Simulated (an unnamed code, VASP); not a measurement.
RbCl: VASP beside the unnamed code

```
CELL_PARAMETERS angstrom
3.88642 0.00000 0.00000
0.00000 3.88642 0.00000
0.00000 0.00000 3.88642
ATOMIC_POSITIONS crystal
Rb 0.00000 0.00000 0.00000
Cl 0.50000 0.50000 0.50000
```

Measurements of this composition are mostly on another form, of space group No. 225.

Alike in both runs: functional PBEsol; k mesh 6 × 6 × 6; occupations gaussian, width 0.02 eV; no spin polarisation.

The unnamed code relaxed the structure, and its values are those at the end. VASP's run is a single point on that final structure, the one shown.

|  | VASP | unnamed code |
| --- | --- | --- |
| version | VASP 6.6.1 | unnamed code |
| potentials or method | VASP PAW PBE potentials, release 64 (Rb_sv, Cl) | scalar-relativistic, plane waves, PAW |
| plane-wave cutoff (eV) | 520 | 420 |
| valence electrons in the cell | 16 | 16 |

```csv
,VASP,unnamed code,unnamed code less VASP
gap on the k mesh at the Fermi level (eV),4.94,4.94,+0.003
least direct gap on the mesh (eV),5.03,5.03,+0.001
pressure (GPa),0.0,0.0,-0.03
```

Caveats: the PAW data sets were made with another functional, which shifts forces and pressure a little (VASP). A k mesh can miss the band edges.
